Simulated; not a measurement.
# Gradients around a point defect in TlBr with fluorine replacing Br

Defect: fluorine replacing Br, neutral cell, 24 atoms; a supercell of TlBr (space group Cmcm) built from a computed structure from the Materials Project (it need not be an observed phase), with all atoms left at the host's positions.

Space group Amm2 (No. 38); a = 9.9435, b = 13.2585, c = 12.4445 Å.

| site | Wyckoff | site symmetry | x | y | z |
| --- | --- | --- | --- | --- | --- |
| Tl1 | 4c | .m. | 0.2500 | 0.5000 | 0.2223 |
| Tl3 | 8f | 1 | 0.2500 | 0.6667 | 0.7223 |
| Tl7 | 2b | mm2 | 0.5000 | 0.5000 | 0.4444 |
| Tl8 | 2a | mm2 | 0.0000 | 0.5000 | 0.4444 |
| Tl9 | 4e | m.. | 0.5000 | 0.6667 | 0.9444 |
| Tl10 | 4d | m.. | 0.0000 | 0.6667 | 0.9444 |
| F | 2b | mm2 | 0.5000 | 0.5000 | 0.6966 |
| Br14 | 2a | mm2 | 0.0000 | 0.5000 | 0.6966 |
| Br15 | 4e | m.. | 0.5000 | 0.6667 | 0.1966 |
| Br16 | 4d | m.. | 0.0000 | 0.6667 | 0.1966 |
| Br19 | 4c | .m. | 0.2500 | 0.5000 | 0.9701 |
| Br21 | 8f | 1 | 0.2500 | 0.6667 | 0.4701 |

One atom of each set is listed; the run and its k-mesh use a cell of 24 atoms with edges of 9.09, 12.44, 9.94 Å.

Method: Kohn–Sham DFT, PBE, plane waves and PAW, scalar-relativistic, 420 eV cutoff, Γ-centred 3×3×2 k-points, Fermi–Dirac smearing 0.01 eV.

C_Q = eQV_zz/h, which is 24.18 MHz for Q = 1 b and V_zz = 10²¹ V/m²; η = (V_xx − V_yy)/V_zz.

Moments used: Q(79Br) = 308.7 mb. A dash for C_Q marks nuclei without such a moment.

**Question.** What gradients do the nuclei at and around the defect feel?

**Answer.** The run is not spin-polarised.

| site | atoms alike | distance (Å) | to the next image (Å) | V_zz (10²¹ V/m²) | η | C_Q (MHz) |
| --- | --- | --- | --- | --- | --- | --- |
| F | 1 | 0.00 | 9.09 | -0.35 | 0.70 | – |
| Tl7 | 1 | 3.14 | 7.31 | 6.78 | 0.59 | – |
| Tl3 | 4 | 3.34 | 7.78 | 6.19 | 0.53 | – |
| Tl9 | 2 | 3.79 | 5.42 | 3.33 | 0.35 | – |
| Br19 | 2 | 4.21 | 7.62 | 1.11 | 0.70 | 8.29 |
| Br21 | 4 | 4.36 | 6.11 | 1.18 | 0.80 | 8.84 |
| Tl1 | 2 | 6.40 | 7.00 | 3.40 | 0.69 | – |
| Br16 | 2 | 6.65 | 6.65 | 1.41 | 0.46 | 10.5 |

The nearest sites are listed, then the nearest (where missing) and the farthest of each element: 8 of 12 sites, with |V_zz| up to 3.29 on the others.

In the pure host the sites of Br and Tl aren't cubic and carry a gradient already, which isn't given here, so their values aren't the defect's effect alone.

The impurity has 7 Tl at 3.14–3.79 Å.

The defect repeats with the cell of 24 atoms, so it feels its images. Tl1 and Br16 lie about as near to a second image as to the first, so V_zz and η there (zeros too) aren't those beside a lone defect. Spin–orbit coupling is left out, which by the program's warning shifts gradients at and beside Tl by some per cent, and by up to a factor of two. The neighbours have not yet relaxed around the defect (largest force 0.56 eV/Å), and relaxing can change the values around it severalfold.

The run took 2.7 min of wall time (2.7 min of CPU time) and 1.5 GiB at its peak, on 1 thread of Arm Neoverse V1 (aarch64; 8 cores open to the job, memory cap 3.0 GiB, no GPU), a shared host with a load of 0.3 a core.
